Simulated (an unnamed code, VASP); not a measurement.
Given: the input of a run of VASP 6.6.1 on Cu.

INCAR

```
SYSTEM = Cu
ALGO     = Fast           ! electronic algorithm
EDIFF    = 1E-6           ! SCF threshold, eV
ENCUT    = 520            ! plane-wave cutoff, eV
GGA      = PS             ! functional
ISIF     = 2              ! what is computed and relaxed
ISMEAR   = -1             ! smearing method
LASPH    = .True.         ! aspherical terms in the spheres
LCHARG   = .False.        ! write CHGCAR
LREAL    = .False.        ! projectors in reciprocal space
LWAVE    = .False.        ! write WAVECAR
NBANDS   = 30             ! bands
NELM     = 80             ! most SCF steps
PREC     = Accurate       ! precision mode
SIGMA    = 0.05           ! smearing width, eV
```

KPOINTS

```
k-points
0
Gamma
  12 12 4
  0 0 0
```

File POSCAR:

```
Cu
1.0
    2.4791012850      0.0000000000      0.0000000000
   -1.2395506425      2.1469646914      0.0000000000
    0.0000000000      0.0000000000      8.0931592851
Cu
4
Direct
    0.6666666667      0.3333333333      0.7500000000
    0.0000000000      0.0000000000      0.5000000000
    0.3333333333      0.6666666667      0.2500000000
    0.0000000000      0.0000000000      0.0000000000
```

Potentials or basis: VASP PAW PBE potentials, release 64 (Cu).

Run with:

```console
$ cat potpaw_PBE.64/Cu/POTCAR > POTCAR
$ mpirun -np 1 vasp_std > vasp.out
```

Set up the same calculation for the unnamed code. Potentials there: unnamed-code PAW.

As run (the cutoff follows the program's own potentials):

The input input.yaml:

```yaml
crystal:
  lattice:
    - [2.479101285, 0.0, 0.0]
    - [-1.2395506425, 2.1469646914, 0.0]
    - [0.0, 0.0, 8.0931592851]
  atoms:
    - { symbol: Cu, position: [0.6666666667, 0.3333333333, 0.75] }
    - { symbol: Cu, position: [0.0, 0.0, 0.5] }
    - { symbol: Cu, position: [0.3333333333, 0.6666666667, 0.25] }
    - { symbol: Cu, position: [0.0, 0.0, 0.0] }
hamiltonian:
  xc: pbesol
  pseudopotentials: { kind: paw }
kpoints:
  mp_grid: { grid: [12, 12, 4] }
scf:
  occupations: { method: fermi_dirac, width: 0.05 }
output:
  forces: true
  stress: true
  eigenvalues: true
```

Potentials or basis: unnamed-code PAW.

Run with:

```sh
$ dft run input.yaml --threads 1 --pin off --max-ram 3584MiB --backend cpu --events-out ev --progress --plain --runs-dir out
```

Both were run:

|  | VASP | unnamed code | unnamed code less VASP |
| --- | --- | --- | --- |
| gap on the k mesh at the Fermi level (eV) | none | none | - |
| pressure (GPa) | 10.2 | 9.6 | -0.68 |
| largest component of the traceless stress (GPa) | 0.38 | 0.35 | -0.035 |

A gap of «none» marks a metal or a gap that the smearing closes. The two sets of potentials don't hold the same shells in valence.

Caveats: the PAW data sets were made with another functional, which shifts forces and pressure a little (VASP); the PAW data sets come from PBE, with cores solved anew for the run's functional, which leaves a small shift of forces and pressure (unnamed code).

Time and hardware:

- unnamed code: 3.6 s of wall time on 1 thread of an Intel Xeon at 2.3 GHz, started by `dft run input.yaml --threads 1 --pin off --max-ram 3584MiB --backend cpu --events-out ev --progress --plain --runs-dir out`.

Each time is that of a single run on a host shared with other jobs, which can slow it. A run may also have computed things that aren't shown. The unnamed code was a development build.
